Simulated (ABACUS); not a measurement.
Runs of ABACUS 3.10.1 on TiPbO3. Symmetry: Pm-3m, No. 221, cubic system. The conventional cell has a = 3.969 Å, b = 3.969 Å, c = 3.969 Å, α = 90.00°, β = 90.00°, γ = 90.00°. Pb (site symmetry m-3m) has 12 O at 2.81 Å as nearest neighbours. Around Ti (site symmetry m-3m) lie 6 O at 1.98 Å. O (site symmetry 4/mmm) has 2 Ti at 1.98 Å as nearest neighbours. Measurements of this composition are mostly on another form, of space group No. 99.

| task | potentials or basis | cell | cutoff (eV) | radial cutoff of the potentials (pseudo_rcut) | SCF threshold on the density | eigensolver | gap on the mesh (eV) | pressure (GPa) | V0 of scaled cells (Å³/atom) | B0 (GPa) | largest force (eV/Å) |
| --- | --- | --- | --- | --- | --- | --- | --- | --- | --- | --- | --- |
| single point | PseudoDojo NC SR 0.4.1 PBE standard, DZP LCAO (the cutoffs set its grid) | as given | 1361 | 7 bohr | 1e-07 | genelpa | 1.82 | (b) | - | - | - |
| single point | PseudoDojo NC SR 0.4.1 PBE standard, plane waves | atoms moved at random, drawn with an rms of 0.05 Å | 1143 | 10 bohr | 1e-08 | dav | 1.92 | 0.3 | - | - | 0.42 |
| equation of state | PseudoDojo NC SR 0.4.1 PBE standard, DZP LCAO (the cutoffs set its grid) | as given | 1361 | 7 bohr | 1e-07 | genelpa | - | - | (a) | 170 | - |
| equation of state | PseudoDojo NC SR 0.4.1 PBE standard, plane waves | as given | 1143 | 10 bohr | 1e-08 | dav | - | - | 12.46 | 174 | - |
| single point | PseudoDojo NC SR 0.4.1 PBE standard, DZP LCAO (the cutoffs set its grid) | atoms moved at random, drawn with an rms of 0.05 Å | 1361 | 7 bohr | 1e-07 | genelpa | 1.87 | 1.8 | - | - | 0.46 |
| single point | PseudoDojo NC SR 0.4.1 PBE standard, plane waves | as given | 1143 | 10 bohr | 1e-08 | dav | 1.87 | -0.6 | - | - | - |

Alike in all rows: level PBE; no spin polarisation; k mesh 7 × 7 × 7; smearing fermi-dirac 0.05 eV.

Estimate the missing entries.

(a) 12.57; (b) 0.9.

Caveats: spin-orbit coupling is left out, which as a rule narrows the gap of such compounds by several tenths of an eV (some runs); an odd mesh through Γ misses points on the zone boundary, where band edges often lie (some runs); the atomic orbitals were generated for these runs and aren't a published set (some runs); the basis of atomic orbitals isn't converged, which shifts pressures, moduli and gaps (some runs); there are fewer bands than atomic start orbitals, so a level may be missed at k points of high symmetry (some runs).

A k mesh can miss the band edges, and the runs leave out spin-orbit coupling on Pb.

Wall time of the runs with 5 atoms in the input: PBE single point (4 runs), 9.2 s to 4.6 min each; PBE equation of state (2 runs), 67 s to 4.9 min each. They ran on 4 MPI ranks of various Intel Xeon processors. Launch command: `OMP_NUM_THREADS=1 mpirun -np 4 abacus > log`. This isn't a like-for-like benchmark. The hosts were shared, so the times are rough.
